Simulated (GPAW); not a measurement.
# TiW (Cmmm) in GPAW: a series of runs

Runs on TiW. Level: PBEsol. Tasks: single point.

Everything below comes from runs of GPAW 26.7.0. Logs are shortened: lines on timing, memory, paths and dates and some standing lists are left out, and cuts for length are marked. The log counts tension as positive stress, the text compression.

## (1) The crystal as given

The structure is orthorhombic, space group Cmmm (No. 65). Conventional cell: a = 3.060 Å, b = 4.329 Å, c = 4.289 Å, α = 90.00°, β = 90.00°, γ = 90.00°. Around W (site symmetry mmm) lie 4 Ti at 2.63 Å and 4 W at 2.65 Å. Ti (site symmetry mmm) is surrounded by 4 W at 2.63 Å and 4 Ti at 2.65 Å.

The cell comes from a database or a generator and needn't be the stable form of this composition.

## (2) Single point, PBEsol, 14.20 Å³/atom

run.py

```python
from ase import Atoms
from ase.dft.bandgap import bandgap
from ase.io import write
from ase.units import GPa
from gpaw import GPAW, PW, setup_paths

setup_paths.insert(0, '.')

atoms = Atoms(['W', 'Ti'],
              cell=[[1.5299762112, -2.1644489652, 0.0],
                    [1.5299762112, 2.1644489652, 0.0],
                    [0.0, 0.0, 4.2893921301]],
              scaled_positions=[[0.5, 0.5, 0.5],
                                [0.0, 0.0, 0.0]],
              pbc=True)

calc = GPAW(mode=PW(600),
            xc='PBEsol',
            kpts={'size': (10, 10, 6), 'gamma': True},
            occupations={'name': 'fermi-dirac', 'width': 0.05},
            nbands=26,
            convergence={'density': 1e-05, 'energy': 1e-05},
            maxiter=150,
            txt='gpaw.txt')
atoms.calc = calc
energy = atoms.get_potential_energy()
forces = atoms.get_forces()
stress = atoms.get_stress()
calc.write('gs.gpw')
write('result.traj', atoms)
print(f'Energy: {energy:.6f} eV')
print('Forces (eV/A):')
print(forces.round(4))
print('Stress (GPa):', (stress / GPa).round(3))
print('Fermi level:', round(calc.get_fermi_level(), 4), 'eV')
print(f'Gap: {bandgap(calc)[0]:.4f} eV, direct: {bandgap(calc, direct=True)[0]:.4f} eV')
```

Potentials or basis: PAW data sets generated in the run's folder for this functional, pw.

On the command line:

```console
gpaw-setup -f PBEsol Ti W
OMP_NUM_THREADS=1 python run.py
```

gpaw.txt:

```text
__  _  _
 | _ |_)|_||  |
 |__||  | ||/\| - 26.7.0

Input parameters:
  mode=PW(ecut=600.0),
  convergence={'density': 1e-05, 'energy': 1e-05},
  kpts=MonkhorstPack(size=(10, 10, 6), gamma=True),
  maxiter=150,
  nbands=26,
  occupations=Occupations(name='fermi-dirac', width=0.05),
  xc=XC(name='PBEsol')

Diagonalizing LCAO Hamiltonian
Converting LCAO to pw mode

           W

       Ti

Atoms  # Å, Bohr magnetons
|   | symbol |        x |        y |        z |    initial magnetic moments |
|---|--------|----------|----------|----------|-----------------------------|
| 0 |      W | 1.529976 | 0.000000 | 2.144696 | ( 0.0000,  0.0000,  0.0000) |
| 1 |     Ti | 0.000000 | 0.000000 | 0.000000 | ( 0.0000,  0.0000,  0.0000) |

Unit cell  # Å
| periodic |        x |         y |        z |  lengths |     angles |
|----------|----------|-----------|----------|----------|------------|
|      yes | 1.529976 | -2.164449 | 0.000000 | 2.650597 |  90.000000 |
|      yes | 1.529976 |  2.164449 | 0.000000 | 2.650597 |  90.000000 |
|      yes | 0.000000 |  0.000000 | 4.289392 | 4.289392 | 109.489588 |

Number of symmetries: 8
Symmetry operations  # r_c * U_cc + t_c -> r_c
|   | kind |            matrix            |
|---|------|------------------------------|
| 0 |  E   |  1, 0, 0,  0, 1, 0,  0, 0, 1 |
| 1 |  σ   |  1, 0, 0,  0, 1, 0,  0, 0,-1 |
| 2 |  σ   |  0, 1, 0,  1, 0, 0,  0, 0, 1 |
| 3 |  C2  |  0, 1, 0,  1, 0, 0,  0, 0,-1 |
| 4 |  σ   |  0,-1, 0, -1, 0, 0,  0, 0, 1 |
| 5 |  C2  |  0,-1, 0, -1, 0, 0,  0, 0,-1 |
| 6 |  C2  | -1, 0, 0,  0,-1, 0,  0, 0, 1 |
| 7 |  i   | -1, 0, 0,  0,-1, 0,  0, 0,-1 |

BZ-sampling:
  Number of BZ points: 600
  Number of IBZ points: 124

  Monkhorst-Pack size: [10, 10, 6]
  Monkhorst-Pack shift: [0.05, 0.05, 0.08333333333333333]

K-points  # in reciprocal-cell coordinates
|     |                                coordinates |     weight |
|-----|--------------------------------------------|------------|
|   0 | (  0.00000000,   0.00000000,   0.00000000) | 0.00166667 |
|   1 | (  0.00000000,   0.00000000,   0.16666667) | 0.00333333 |
|   2 | (  0.00000000,   0.00000000,   0.33333333) | 0.00333333 |
|   3 | (  0.00000000,   0.00000000,   0.50000000) | 0.00166667 |
|   4 | (  0.10000000,  -0.10000000,   0.00000000) | 0.00333333 |
|   5 | (  0.10000000,  -0.10000000,   0.16666667) | 0.00666667 |
|   6 | (  0.10000000,  -0.10000000,   0.33333333) | 0.00666667 |
|   7 | (  0.10000000,  -0.10000000,   0.50000000) | 0.00333333 |
|   8 | (  0.10000000,   0.00000000,   0.00000000) | 0.00666667 |
|   9 | (  0.10000000,   0.00000000,   0.16666667) | 0.01333333 |
| ... |                                            |            |
| 123 | (  0.50000000,   0.50000000,   0.50000000) | 0.00166667 |

Plane wave coefficients: 962
Cutoff: 600.0 eV

Spin-components: 1 (collinear spins)
Bands:           26
Projectors:      12
Spin-degeneracy: 2
Datatype:        complex128

Parallelization:
  kpt:    1
  domain: 1
  band:   1

Density:
  Valence electrons: 26.0
  Components: 1
  Grid points: [15 15 25]
  Charge: 0.0  # |e|

Potential:
  Grid points: [15 15 25]

species:
  W:
    name:    Tungsten
    Z:       74.0
    valence: 14
    core:    60
    charge:  0.0  # [|e|]
    compensation charges:
      type: gauss
      rc: 0.40  # [Å]
      lmax: 2
    cutoffs:
      filter: 2.36  # [Å]
      core: 3.02  # [Å]
    projectors
    | kind |    occ | energy [eV] | rcut [Å] |
    |------|--------|-------------|----------|
    |   5s |  2.000 |     -78.864 |    1.344 |
    |   6s |  2.000 |      -5.730 |    1.344 |
    |   5p |  6.000 |     -43.252 |    1.355 |
    |   6p |  0.000 |      -1.338 |    1.355 |
    |   5d |  4.000 |      -4.526 |    1.228 |
    |    d |        |      22.686 |    1.228 |

    Using partial waves for W as LCAO basis

  Ti:
    name:    Titanium
    Z:       22.0
    valence: 12
    core:    10
    charge:  0.0  # [|e|]
    compensation charges:
      type: gauss
      rc: 0.38  # [Å]
      lmax: 2
    cutoffs:
      filter: 2.23  # [Å]
      core: 1.02  # [Å]
    projectors
    | kind |    occ | energy [eV] | rcut [Å] |
    |------|--------|-------------|----------|
    |   3s |  2.000 |     -62.441 |    1.270 |
    |   4s |  2.000 |      -4.477 |    1.270 |
    |   3p |  6.000 |     -38.776 |    1.058 |
    |   4p |  0.000 |      -1.449 |    1.058 |
    |   3d |  2.000 |      -4.275 |    1.058 |
    |    d |        |      22.937 |    1.058 |

    Using partial waves for Ti as LCAO basis

Reference energy: -461840.518822  # eV

eigensolver:
  PPCG
  Converge bands: occupied
  niter=2

density mixing:
  MSR1-Mixer
  Pratt-step length: 0.05
  Maximum mixing coefficient: 0.75
  Old densities: 10
  SVD Regularization: 0.005
  Good broyden scale: 1.0
  Trust region scale: 1.0
  Backstep threshold: 4.0
  History deletion threshold: 6.0
  Fourier metric: weight=20.0, sigma=0.015

occupation numbers:
  Fermi-Dirac:
    width: 0.0500  # eV

poisson solver:
  ecut: 4800.0  # eV

xc functional:
  name: PBEsol with 2 nearest neighbor stencil

convergence criteria:
- Maximum integral of absolute [dens]ity change: 1e-05 electrons / valence electron
- Maximum [total energy] change in last 3 cyles: 1e-05 eV / valence electron
- Maximum integral of absolute [eigenst]ate change: 4e-08 eV^2 / valence electron
maximum number of iterations: 150

SCF iterations
|iter     | |      energy | eigst |  dens |
|---------|-|-------------|-------|-------|
|iter:   1| |  -19.805923 | +0.08 |       |
|iter:   2| |  -19.724490 | -2.65 | -1.30 |
|iter:   3| |  -19.655847 | -1.71 | -1.34 |
|iter:   4| |  -19.466353 | -2.42 | -1.38 |
|iter:   5| |  -19.413036 | -3.44 | -1.69 |
|iter:   6| |  -19.417752 | -4.16 | -2.26 |
|iter:   7| |  -19.418246 | -4.64 | -2.73 |
|iter:   8| |  -19.418263 | -6.21 | -3.63 |
|iter:   9| |  -19.418263c| -7.65c| -4.16 |
|iter:  10| |  -19.418263c| -8.49c| -4.65 |
|iter:  11| |  -19.418263c| -8.66c| -5.38c|

Converged in 11 steps
Energy contributions relative to reference atoms: (reference = -461840.518822)

Energy contributions:
  Kinetic:          29.468778
  Coulomb:         -26.204994
  Zero:             -0.046711
  External:          0.000000
  Xc:              -22.625422
  Entropy:          -0.019828
  Spinorbit:         0.000000
  ----------------------------
  Free energy:     -19.428177
  Extrapolated:    -19.418263

dipole moment: (-9.748431, -0.000000, -13.665194)  # |e|*Ang

Fermi level: 13.054
Eigenvalues  # (at kpt = [0.000, 0.000, 0.000])
| band index |      eig [eV] | occ [0-2] |
|------------|---------------|-----------|
|          0 |       -59.850 |     2.000 |
|        ... |               |           |
|          3 |       -23.886 |     2.000 |
|          4 |       -23.614 |     2.000 |
|          5 |       -19.004 |     2.000 |
|          6 |       -18.745 |     2.000 |
|          7 |       -18.596 |     2.000 |
|          8 |         5.018 |     2.000 |
|          9 |         8.461 |     2.000 |
|         10 |        10.614 |     2.000 |
|         11 |        13.358 |     0.005 |
|         12 |        13.515 |     0.000 |
|         13 |        13.739 |     0.000 |
|         14 |        15.104 |     0.000 |
|         15 |        16.384 |     0.000 |
|         16 |        16.384 |     0.000 |
|         17 |        16.481 |     0.000 |
|         18 |        17.192 |     0.000 |
|        ... |               |           |
|         25 |        37.988 |     0.000 |

No gap
No difference between direct/indirect transitions

Forces  # eV/Ang
|       x |       y |       z |
|---------|---------|---------|
| 0.00000 | 0.00000 | 0.00000 |  # W    0
| 0.00000 | 0.00000 | 0.00000 |  # Ti   1

Stress tensor  # eV/Ang^3
|         x |         y |         z |
|-----------|-----------|-----------|
| -0.146718 |  0.000000 |  0.000000 |
|  0.000000 | -0.165395 |  0.000000 |
|  0.000000 |  0.000000 | -0.139423 |

# Writing to gs.gpw (mode='')
```

It took 60 s on 1 thread of Arm Neoverse V1, shared host; peak memory 0.2 GiB.

What came out:

| Quantity | Value |
| --- | --- |
| Free energy | -19.4282 eV |
| Pressure | 24.1 GPa |
| Band gap on the k mesh | none (metal or under the smearing width) |

Caveat: the density grid can change from cell to cell, which puts small steps into energies and stress.

## (3) Single point, PBEsol, 15.11 Å³/atom

Edit run.py of step 2 so:

```diff
@@ -9,5 +9,5 @@
 atoms = Atoms(['W', 'Ti'],
-              cell=[[1.5299762112, -2.1644489652, 0.0],
-                    [1.5299762112, 2.1644489652, 0.0],
-                    [0.0, 0.0, 4.2893921301]],
+              cell=[[1.5618507156, -2.2095416519, 0.0],
+                    [1.5618507156, 2.2095416519, 0.0],
+                    [0.0, 0.0, 4.3787544662]],
               scaled_positions=[[0.5, 0.5, 0.5],
```

Potentials or basis: PAW data sets generated in the run's folder for this functional, pw.

On the command line:

```console
gpaw-setup -f PBEsol Ti W
OMP_NUM_THREADS=1 python run.py
```

It took 61 s on 1 thread of Arm Neoverse V1, shared host; peak memory 0.21 GiB.

Results (log left out):

```
Free energy            : -19.6091 eV
Pressure               : 7.6 GPa
Band gap on the k mesh : none (metal or under the smearing width)
```

Caveat: the density grid can change from cell to cell, which puts small steps into energies and stress.
